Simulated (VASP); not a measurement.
# TiNi (Pm-3m) in VASP: single point with PBE

Aim: the single point of TiNi with PBE.

Everything below comes from runs of VASP 6.6.1. Logs are shortened: lines on timing, memory, paths and dates and some standing lists are left out, and cuts for length are marked.

## Step 1: The crystal as given

It takes space group Pm-3m (No. 221, cubic). Conventional cell: a = 3.041 Å, b = 3.041 Å, c = 3.041 Å, α = 90.00°, β = 90.00°, γ = 90.00°. Ti (site symmetry m-3m) has 8 Ni at 2.63 Å as nearest neighbours. Ni (site symmetry m-3m) is surrounded by 8 Ti at 2.63 Å.

The cell comes from a database or a generator and needn't be the stable form of this composition.

## Step 2: Single point, PBE

File INCAR:

```
PREC = Accurate
ENCUT = 520
EDIFF = 1E-6
ISMEAR = 0
SIGMA = 0.1
LREAL = F
LASPH = T
NELM = 100
ALGO = Fast
ISIF = 2
LWAVE = F
LCHARG = F
GGA = PE
NBANDS = 18
```

File KPOINTS:

```
Automatic mesh
0
Gamma
  14 14 14
```

File POSCAR:

```
TiNi
1.0
    3.0411045543      0.0000000000      0.0000000000
    0.0000000000      3.0411045543      0.0000000000
    0.0000000000      0.0000000000      3.0411045543
Ti Ni
1 1
Direct
    0.5000000000      0.5000000000      0.5000000000
    0.0000000000      0.0000000000      0.0000000000
```

Potentials or basis: VASP PAW PBE potentials, release 64 (Ti_sv, Ni).

Command:

```console
cat potpaw_PBE.64/Ti_sv/POTCAR potpaw_PBE.64/Ni/POTCAR > POTCAR
mpirun -np 1 vasp_std > vasp.out
```

OUTCAR:

```text
PREC = Accurate
   ENCUT = 520
   EDIFF = 1E-6
   ISMEAR = 0
   LREAL = F
   LASPH = T
   NELM = 100
   ISIF = 2
   GGA = PE

 ion  position               nearest neighbor table
   1  0.500  0.500  0.500-   2 2.63   2 2.63   2 2.63   2 2.63   2 2.63   2 2.63   2 2.63   2 2.63

   2  0.000  0.000  0.000-   1 2.63   1 2.63   1 2.63   1 2.63   1 2.63   1 2.63   1 2.63   1 2.63

  LATTYP: Found a simple cubic cell.
 ALAT       =     3.0411045543

  Lattice vectors:

 A1 = (   3.0411045543,   0.0000000000,   0.0000000000)
 A2 = (   0.0000000000,   3.0411045543,   0.0000000000)
 A3 = (   0.0000000000,   0.0000000000,   3.0411045543)

Analysis of symmetry for initial positions (statically):
=====================================================================
 Subroutine PRICEL returns:
 Original cell was already a primitive cell.

 Routine SETGRP: Setting up the symmetry group for a
 simple cubic supercell.

 Subroutine GETGRP returns: Found 48 space group operations
 (whereof 48 operations were pure point group operations)
 out of a pool of 48 trial point group operations.

The static configuration has the point symmetry O_h .

Analysis of symmetry for dynamics (positions and initial velocities):
=====================================================================
 Subroutine PRICEL returns:
 Original cell was already a primitive cell.

 Routine SETGRP: Setting up the symmetry group for a
 simple cubic supercell.

 Subroutine GETGRP returns: Found 48 space group operations
 (whereof 48 operations were pure point group operations)
 out of a pool of 48 trial point group operations.

The dynamic configuration has the point symmetry O_h .

 Subroutine INISYM returns: Found 48 space group operations
 (whereof 48 operations are pure point group operations),
 and found     1 'primitive' translations

----------------------------------------------------------------------------------------

                                     Primitive cell

  volume of cell :      28.1251

  direct lattice vectors                    reciprocal lattice vectors
     3.041104554  0.000000000  0.000000000     0.328827892  0.000000000  0.000000000
     0.000000000  3.041104554  0.000000000     0.000000000  0.328827892  0.000000000
     0.000000000  0.000000000  3.041104554     0.000000000  0.000000000  0.328827892

  length of vectors
     3.041104554  3.041104554  3.041104554     0.328827892  0.328827892  0.328827892

[... 75 lines left out ...]
   LNONCOLLINEAR =      F non collinear calculations
   LSORBIT =      F    spin-orbit coupling
   LASPH  =      T    aspherical Exc in radial PAW
   ENCUT  =  520.0 eV  38.22 Ry    6.18 a.u.   5.65  5.65  5.65*2*pi/ulx,y,z
   NELM   =    100;   NELMIN=  2; NELMDL= -5     # of ELM steps
   EDIFF  = 0.1E-05   stopping-criterion for ELM
   LREAL  =      F    real-space projection
   EDIFFG = 0.1E-04   stopping-criterion for IOM
   NSW    =      0    number of steps for IOM
   IBRION =     -1    ionic relax: 0-MD 1-quasi-New 2-CG
   NFREE  =      0    steps in history (QN), initial steepest desc. (CG)
   ISIF   =      2    stress and relaxation
   ISYM   =      2    0-nonsym 1-usesym 2-fastsym
   POTIM  = 0.5000    time-step for ionic-motion
   TEBEG  =    0.0;   TEEND  =   0.0 temperature during run
   PSTRESS=    0.0 pullay stress
   NELECT =      22.0000    total number of electrons
   NUPDOWN=      -1.0000    fix difference up-down
   EMIN   =  10.00;   EMAX   =-10.00  energy-range for DOS
   EFERMI =   0.00;   METHOD = LEGACY
   ISMEAR =     0;   SIGMA  =   0.10  broadening in eV -4-tet -1-fermi 0-gaus
   EFERMI_NEDOS =   21; number of points for ismear=-14 and -15
   IALGO  =     68    algorithm
   IMIX   =      4    mixing-type and parameters
     AMIX     =   0.40;   BMIX     =  1.00
     AMIX_MAG =   1.60;   BMIX_MAG =  1.00
  volume/ion in A,a.u.               =      14.06        94.90
  Fermi-wavevector in a.u.,A,eV,Ry     =   1.508404  2.850470 30.957104  2.275283
  Thomas-Fermi vector in A             =   2.618863
   LORBIT       =      0    0 simple, 1 ext, 2 COOP (PROOUT), +10 PAW based schemes
   GGA     = PE    functional components
   LHFCALC =     F    Hartree Fock is set to
   AEXX    =    0.0000 exact exchange contribution
   IVDW    =     0    specifies the selected vdW correction
   LEPSILON=     F    determine dielectric tensor
   LRPA    =     F    only Hartree local field effects (RPA)
 non-spin polarized calculation
 RMM-DIIS sequential band-by-band and
 Gauss-broadening in eV      SIGMA  =   0.10
  energy-cutoff  :      520.00
  volume of cell :       28.13
 maximum number of plane-waves:       772
 NGX is ok and might be reduce to    24
   NGX = 11   NGY = 11   NGZ = 11

 number of electron      22.0000004 magnetization

 Free energy of the ion-electron system (eV)
  ---------------------------------------------------
  ext. energy  EPLUGINS =         0.00000000
  ---------------------------------------------------
  free energy    TOTEN  =       -14.01407387 eV

  energy without entropy =      -13.99977923  energy(sigma->0) =      -14.00692655

 E-fermi :   8.9513     XC(G=0): -12.2236

 val. band max:        8.9463944095   @ k =   0.3571   0.0000   0.0000
 cond. band min:       8.9531494878   @ k =   0.4286   0.4286   0.0714
 fundamental gap:      0.0067550783
 Fermi energy:         8.9513458594

 k-point     1 :       0.0000    0.0000    0.0000
  band No.  band energies     occupation
      1     -48.3186      2.00000
      2     -24.4262      2.00000
      3     -24.4262      2.00000
      4     -24.4262      2.00000
      5       1.3868      2.00000
      6       5.3526      2.00000
[... 481 lines left out ...]
      5       4.0686      2.00000
      6       5.7680      2.00000
[... 10 lines left out ...]
     17      17.6677      0.00000
     18      21.8447      0.00000

 [... further k-points ...]
[... 5 lines left out ...]
  --------------------------------------------------------------------------------------
  -------------------------------------------------------------------------------------
  Total       -0.7986419     -0.7986419     -0.7986419      0.0000000      0.0000000      0.0000000
  in kB      -45.4955204    -45.4955204    -45.4955204      0.0000000      0.0000000      0.0000000
  external PRESSURE =     -45.4955204 kB  Pullay stress =       0.0000000 kB

 VOLUME and BASIS-vectors are now :
 -----------------------------------------------------------------------------
  energy-cutoff  :      520.00
  volume of cell :       28.13
      direct lattice vectors                 reciprocal lattice vectors
     3.041104554  0.000000000  0.000000000     0.328827892  0.000000000  0.000000000
     0.000000000  3.041104554  0.000000000     0.000000000  0.328827892  0.000000000
     0.000000000  0.000000000  3.041104554     0.000000000  0.000000000  0.328827892

 POSITION                                       TOTAL-FORCE (eV/Angst)
 -----------------------------------------------------------------------------------
      1.52055      1.52055      1.52055         0.000000      0.000000      0.000000
      0.00000      0.00000      0.00000         0.000000      0.000000      0.000000
 -----------------------------------------------------------------------------------
    total drift:                                0.000000      0.000000     -0.000000

  FREE ENERGIE OF THE ION-ELECTRON SYSTEM (eV)
  ---------------------------------------------------
  free  energy   TOTEN  =       -14.0140738721 eV

  energy  without entropy=      -13.9997792332  energy(sigma->0) =      -14.00692655
```

stdout:

```text
POSCAR found type information on POSCAR TiNi
 POSCAR found :  2 types and       2 ions
 scaLAPACK will be used
 LDA part: xc-table for (Slater+PW92), standard interpolation
 POSCAR, INCAR and KPOINTS ok, starting setup
 FFT: planning ... GRIDC
 FFT: planning ... GRID_SOFT
 FFT: planning ... GRID
 WAVECAR not read
 entering main loop
WARNING in EDDRMM: call to ZHEGV failed, returncode =   6  3     16
WARNING in EDDRMM: call to ZHEGV failed, returncode =   6  3     15
WARNING in EDDRMM: call to ZHEGV failed, returncode =   8  4      5
WARNING in EDDRMM: call to ZHEGV failed, returncode =   6  3     15
```

Run time: 39 s. Hardware: 1 thread of Intel Xeon Platinum 8488C (Sapphire Rapids), shared host; peak memory 0.18 GiB.

Results:

- Free energy: -14.0141 eV
- Pressure: -4.5 GPa
- Band gap on the k mesh: none (metal or under the smearing width)
